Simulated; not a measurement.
# Ti9GeO20: the cost of one run

Method: DFT PBEsol, scalar-relativistic, plane waves, PAW.

3 further runs of the same task are left out: 3 set aside as unsound or not needed.

**1. The system as given**

The cell holds 30 atoms (GeO20Ti9): a = 7.639 Å, b = 7.639 Å, c = 7.639 Å, α = 102.54°, β = 113.04°, γ = 113.04°.

As a file:

```xyz
30
Lattice="-5.6532 1.8844 -4.7792 -1.8844 -5.6532 4.7792 1.8844 5.6532 4.7792" Properties=species:S:1:pos:R:3 pbc="T T T"
Ge   -1.8844    1.8844    4.7792
Ti    0.0000    0.0000    0.0000
Ti   -3.7688    3.7688    0.0000
Ti   -3.7688    0.0000    0.0000
Ti   -1.8844   -1.8844    4.7792
Ti   -3.7688    1.8844    2.3896
Ti   -1.8844    0.0000    7.1687
Ti    0.0000    1.8844    2.3896
Ti   -5.6532    0.0000   -2.3896
Ti   -3.7688   -1.8844    2.3896
O    -3.7688    1.8844    4.3723
O    -1.8844    0.0000   -0.4069
O     0.0000    1.8844    4.3723
O    -5.6532    0.0000   -0.4069
O    -3.7688   -1.8844    4.3723
O    -3.7688    0.0000    1.9827
O     0.0000    3.7688    1.9827
O    -5.6532    1.8844   -2.7965
O    -3.7688    3.7688    1.9827
O    -3.7688   -3.7688    1.9827
O    -3.7688    1.8844    0.4069
O    -1.8844    0.0000    5.1860
O    -1.8844   -3.7688    5.1860
O    -3.7688    5.6532    0.4069
O    -3.7688   -1.8844    0.4069
O    -1.8844    1.8844    2.7965
O    -5.6532    1.8844    2.7965
O    -5.6532   -1.8844    2.7965
O    -1.8844    5.6532    2.7965
O    -1.8844   -1.8844    2.7965
```

The host was relaxed before at PBEsol: a = 3.769 Å, b = 3.769 Å, c = 9.558 Å, α = 90.00°, β = 90.00°, γ = 90.00° (conventional cell), 11.314 Å³/atom.

Places, in fractions of the supercell: Ge in place of Ti at (0.400, 0.600, 0.800). The start keeps the symmetry of the ideal site.

Earlier runs gave the host's free energy in this supercell, -35998.650 eV, its gap, 2.11 eV.

**2. Charge 0, atoms relaxed**

File input.yaml:

```yaml
crystal:
  lattice:
    - [-5.6531885842, 1.8843961947, -4.7791519191]
    - [-1.8843961947, -5.6531885842, 4.7791519191]
    - [1.8843961947, 5.6531885842, 4.7791519191]
  atoms:
    - { symbol: Ge, position: [0.4, 0.6, 0.8] }
    - { symbol: Ti, position: [0.0, 0.0, 0.0] }
    - { symbol: Ti, position: [0.8, 0.2, 0.6] }
    - { symbol: Ti, position: [0.6, 0.4, 0.2] }
    - { symbol: Ti, position: [0.2, 0.8, 0.4] }
    - { symbol: Ti, position: [0.7, 0.55, 0.65] }
    - { symbol: Ti, position: [0.3, 0.95, 0.85] }
    - { symbol: Ti, position: [0.1, 0.15, 0.45] }
    - { symbol: Ti, position: [0.9, 0.35, 0.05] }
    - { symbol: Ti, position: [0.5, 0.75, 0.25] }
    - { symbol: O, position: [0.7, 0.7574304757, 0.8574304757] }
    - { symbol: O, position: [0.3, 0.1574304757, 0.0574304757] }
    - { symbol: O, position: [0.1, 0.3574304757, 0.6574304757] }
    - { symbol: O, position: [0.9, 0.5574304757, 0.2574304757] }
    - { symbol: O, position: [0.5, 0.9574304757, 0.4574304757] }
    - { symbol: O, position: [0.6, 0.6074304757, 0.4074304757] }
    - { symbol: O, position: [0.2, 0.0074304757, 0.6074304757] }
    - { symbol: O, position: [1.0, 0.2074304757, 0.2074304757] }
    - { symbol: O, position: [0.8, 0.4074304757, 0.8074304757] }
    - { symbol: O, position: [0.4, 0.8074304757, 0.0074304757] }
    - { symbol: O, position: [0.7, 0.3425695243, 0.4425695243] }
    - { symbol: O, position: [0.3, 0.7425695243, 0.6425695243] }
    - { symbol: O, position: [0.1, 0.9425695243, 0.2425695243] }
    - { symbol: O, position: [0.9, 0.1425695243, 0.8425695243] }
    - { symbol: O, position: [0.5, 0.5425695243, 0.0425695243] }
    - { symbol: O, position: [0.4, 0.3925695243, 0.5925695243] }
    - { symbol: O, position: [1.0, 0.7925695243, 0.7925695243] }
    - { symbol: O, position: [0.8, 0.9925695243, 0.3925695243] }
    - { symbol: O, position: [0.6, 0.1925695243, 0.9925695243] }
    - { symbol: O, position: [0.2, 0.5925695243, 0.1925695243] }
  host:
    lattice:
      - [-1.8843961947, 1.8843961947, 4.7791519191]
      - [1.8843961947, -1.8843961947, 4.7791519191]
      - [1.8843961947, 1.8843961947, -4.7791519191]
    atoms:
      - { symbol: Ti, position: [0.0, 0.0, 0.0] }
      - { symbol: Ti, position: [0.75, 0.25, 0.5] }
      - { symbol: O, position: [0.9574304757, 0.4574304757, 0.5] }
      - { symbol: O, position: [0.2074304757, 0.2074304757, 0.0] }
      - { symbol: O, position: [0.5425695243, 0.0425695243, 0.5] }
      - { symbol: O, position: [0.7925695243, 0.7925695243, 0.0] }
basis:
  ecutwfc: 420
  xc_grid: 2
kpoints:
  mp_grid: { grid: [2, 2, 2], shift: [0.5, 0.5, 0.5] }
hamiltonian:
  xc: pbesol
scf:
  occupations: { method: gaussian, width: 0.02 }
output:
  forces: true
  stress: false
  eigenvalues: true
  charged_corrections: { defect_position: [0.4, 0.6, 0.8] }
  write_density: true
  write_potential: true
  elf: true
  volumetric_format: npy
relax:
  adjacent_minimum: "off"
  f_tol: 0.03
  max_steps: 40
```

Started as:

```console
dft run input.yaml --threads 8 --pin off --max-ram 16384MiB --backend cpu --events-out ev --progress --plain --runs-dir out
```

Q: Estimate wall time and peak memory on 8 threads of Arm Neoverse V2, shared host.

About 28 s, with a peak of 1.1 GiB.
